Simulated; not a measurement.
LaTiNO2 — ¹⁴N nuclear quadrupole resonance

Cell: a computed structure from the Materials Project (it need not be an observed phase).

```cif
data_LaTiNO2
_symmetry_space_group_name_H-M 'P2_1'
_symmetry_Int_Tables_number 4
_cell_length_a 5.5752
_cell_length_b 5.5638
_cell_length_c 8.0691
_cell_angle_alpha 90.000
_cell_angle_beta 90.089
_cell_angle_gamma 90.000
loop_
_atom_site_label
_atom_site_type_symbol
_atom_site_symmetry_multiplicity
_atom_site_Wyckoff_symbol
_atom_site_fract_x
_atom_site_fract_y
_atom_site_fract_z
La1 La 2 a 0.2515 0.5065 0.2420
La2 La 2 a 0.2446 0.5044 0.7577
Ti5 Ti 2 a 0.7354 0.5073 0.0025
Ti6 Ti 2 a 0.7526 0.5037 0.4850
N9 N 2 a 0.4489 0.2963 0.0000
N10 N 2 a 0.7584 0.5007 0.2533
O13 O 2 a 0.5547 0.1965 0.4990
O14 O 2 a 0.9399 0.1794 0.9998
O15 O 2 a 0.0587 0.3092 0.4985
O16 O 2 a 0.7690 0.4959 0.7492
```

One atom of each set is listed.

All values are calculated (DFT, r2SCAN, plane waves and PAW, scalar-relativistic, 500 eV cutoff, Γ-centred 4×4×3 k-points, Fermi–Dirac smearing 0.02 eV), not measured.

¹⁴N: I = 1, Q = 20.44 mb (year-2017 value). Static lattice, zero field.

(1) At which frequencies do the ¹⁴N NQR lines lie?

## Answers

(1) For I = 1 the lines are ν± = (3/4)|C_Q|(1 ± η/3) and ν₀ = |C_Q|η/2.

```tsv
site	atoms	V_zz (10²¹ V/m²)	C_Q (MHz)	η	line frequencies (MHz)
N9	2	-2.30	-1.14	0.42	0.240, 0.731, 0.971
N10	2	-2.77	-1.37	0.02	0.0148, 1.02, 1.04
```

At N9 V_zz points along the line of its two bonds (within 7°). At N10 V_zz points along the shorter of its two bonds, to Ti (within 2°).

The largest force is 0.3 eV/Å, so the atoms aren't at the calculated equilibrium and relaxing them would move these values.

Hardware: 1 thread of Intel Xeon Platinum 8488C (Sapphire Rapids) (x86_64; 16 cores open to the job, memory cap 2.5 GiB, no GPU), a shared host with a load of 0.2 a core. Wall time 2 min, CPU time 2 min, peak memory 1.2 GiB.
